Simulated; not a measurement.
Crystal: NiPt.

```
Pt Ni
1.0
     2.70994    0.00000    0.00000
     0.00000    2.70994    0.00000
     0.00000    0.00000    3.57832
Pt Ni
1 1
Direct
  0.00000 0.00000 0.00000
  0.50000 0.50000 0.50000
```

The cell comes from a database or a generator and needn't be the stable form of this composition.

Base run:

* Program: an electronic-structure code
* Functional: PBEsol
* Potentials or basis: all-electron LAPW, scalar-relativistic
* Cutoff: 291 eV (chosen from the basis error)
* Basis error allowed: 0.001 eV/atom
* k mesh: 7 × 7 × 6
* Occupations: fermi-dirac, width 0.05 eV
* Spin: collinear spin, ferromagnetic start
* Starting moments: [0.0, 1.0] μB
* Hubbard terms: Ni d U = 2 eV, Pt d U = 2 eV

Its results: band gap on the k mesh none (metal or under the smearing width); pressure -3.7 GPa; net moment 1.25 μB per cell; site moments Pt +0.40; Ni +0.88 μB.

The run is repeated on the same cell with these changes: hubbard terms from Ni d U = 2 eV, Pt d U = 2 eV to none. What comes out?

Band gap on the k mesh none (metal or under the smearing width); pressure -5.6 GPa; net moment 1.05 μB per cell; site moments Pt +0.34; Ni +0.74 μB.

Caveats: the k mesh is thin for a metal, which can move the energy by tens of meV per atom; the magnetic state may not be the lowest (some runs); U is the effective U less J, on atomic orbitals that reach past the spheres (some runs); the U is typed as a test and isn't derived for this compound (some runs).

Wall time of the runs with 2 atoms in the input: PBEsol single point, 23 s; PBEsol+U single point, 38 s. They ran on 2 threads of Arm Neoverse V1. Launch command: `dft run input.yaml --threads 2 --pin off --max-ram 6144MiB --backend cpu --events-out ev --progress --plain --runs-dir out`. This isn't a like-for-like benchmark. The hosts were shared with other jobs. The program was a development build.
